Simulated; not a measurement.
**CuCl: stiffness from a series of strains**

```yaml
crystal:
  lattice:
    - [3.91000, 0.00000, 0.00000]
    - [-1.95500, 3.38616, 0.00000]
    - [0.00000, 0.00000, 6.42000]
  atoms:
    - { symbol: Cu, position: [0.33333, 0.66667, 0.00000] }
    - { symbol: Cu, position: [0.66667, 0.33333, 0.50000] }
    - { symbol: Cl, position: [0.33333, 0.66667, 0.38500] }
    - { symbol: Cl, position: [0.66667, 0.33333, 0.88500] }
```

Atoms are numbered in the order listed.

The geometry is COD entry 9008865, unchecked; take it as a test cell.

Theory: DFT, PBEsol, all-electron LAPW, scalar-relativistic.

Numerical set-up: a Γ-centred 12×12×7 k mesh, Fermi–Dirac smearing of 0.03 eV, basis error target 0.5 meV/atom, no spin polarisation.

The strain is applied along the Cartesian axes of the cell as listed (the other components stay zero). Fractional coordinates are held (clamped ions).

σ is the change of stress from the unstrained cell, whose pressure is -5.89 GPa (positive in compression); in σ tension is positive, so slopes are stress–strain coefficients at that pressure.

Only quantities that a quadratic follows smoothly over the whole series are listed; rougher ones are left out.

```tsv
εxx = εyy	σzz (GPa)	σxx (GPa)
-0.0200	-0.56	-1.95
-0.0100	-0.26	-0.90
0.0000	0.00	0.00
0.0200	0.45	1.38
```

Problem. Fit the series and read off the stiffness at zero strain.

Solution. Least-squares fits y = p0 + p1 x + p2 x² to the rows give σzz (GPa): p1 = 25.2, p2 = -140; σxx (GPa): p1 = 83.2, p2 = -720. So C13 + C23 = 25 GPa and C11 + C12 = 83 GPa, for these axes.

Problem. One run, at εxx = εyy = 0.0100, is withheld. Predict its row.

Solution. The fits give 0.24, 0.76; the run gave 0.24, 0.75.

Cost: 5 timed runs behind this (inputs of 4 atoms) took 3.2 to 4.1 min of wall time each (median 3.3 min), on one thread of Arm Neoverse V1. Launch command: `dft run input.yaml --threads 1 --pin off --max-ram 4096MiB --backend cpu --events-out ev --progress --plain --runs-dir out`. The hosts were shared with other jobs. The program was a development build.
